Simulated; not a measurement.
Crystal: SrFeO3.

```
Sr Fe O
1.0
     3.82881    0.00000    0.00000
     0.00000    3.82881    0.00000
     0.00000    0.00000    3.82881
Sr Fe O
1 1 3
Direct
  0.00000 0.00000 0.00000
  0.50000 0.50000 0.50000
  0.50000 0.50000 0.00000
  0.50000 0.00000 0.50000
  0.00000 0.50000 0.50000
```

The cell is a database's computed one.

Base run:

```yaml
Program: an electronic-structure code
Functional: PBEsol
Potentials_or_basis: built-in PAW
Cutoff: 420 eV
Density_cutoff: 1680 eV
k_mesh: 5 × 5 × 5
Occupations: fermi-dirac, width 0.05 eV
Spin: collinear spin, ferromagnetic start
Starting_moments: "[0.0, 3.0, 0.0, 0.0, 0.0] μB"
Hubbard_terms: Fe d U = 6 eV
```

Its results: band gap on the k mesh none (metal or under the smearing width); pressure 4.2 GPa; net moment 4.10 μB per cell; site moments Sr +0.01; Fe +3.58; O +0.04 μB.

Task: After a change of settings the same cell gave: band gap on the k mesh none (metal or under the smearing width); pressure 1.2 GPa; net moment 4.00 μB per cell; site moments Sr +0.01; Fe +3.37; O +0.08 μB. Which change was it?
A. hubbard terms from Fe d U = 6 eV to Fe d U = 2 eV
B. functional from PBEsol to BLYP; hubbard terms from Fe d U = 6 eV to none; hubbard projectors from ortho-atomic (the default) to none
C. hubbard terms from Fe d U = 6 eV to none; hubbard projectors from ortho-atomic (the default) to none
D. hubbard terms from Fe d U = 6 eV to Fe d U = 4 eV

Result: D.

Caveats: the magnetic or orbital state may not be the lowest; a cell with one magnetic atom can't hold antiferromagnetic order, which such compounds often take; the PAW data sets come from PBE, with cores solved anew for the run's functional, which leaves a small shift of forces and pressure.

Not every run made on this cell is shown here.

Wall time of the runs with 5 atoms in the input: PBEsol band structure, 6.1 s on 2 threads of Arm Neoverse V1; BLYP band structure, 6.4 s on 2 threads of Intel Xeon Platinum 8259CL (Skylake/Cascade Lake); PBEsol+U single point (6 runs), 3.2 to 28 s each on 2 threads of Intel Xeon Platinum 8259CL (Skylake/Cascade Lake). Launch command: `dft run input.yaml --threads 2 --pin off --max-ram 5632MiB --backend cpu --events-out ev --progress --plain --runs-dir out`. This isn't a like-for-like benchmark. The hosts were shared, and the program was a development build.
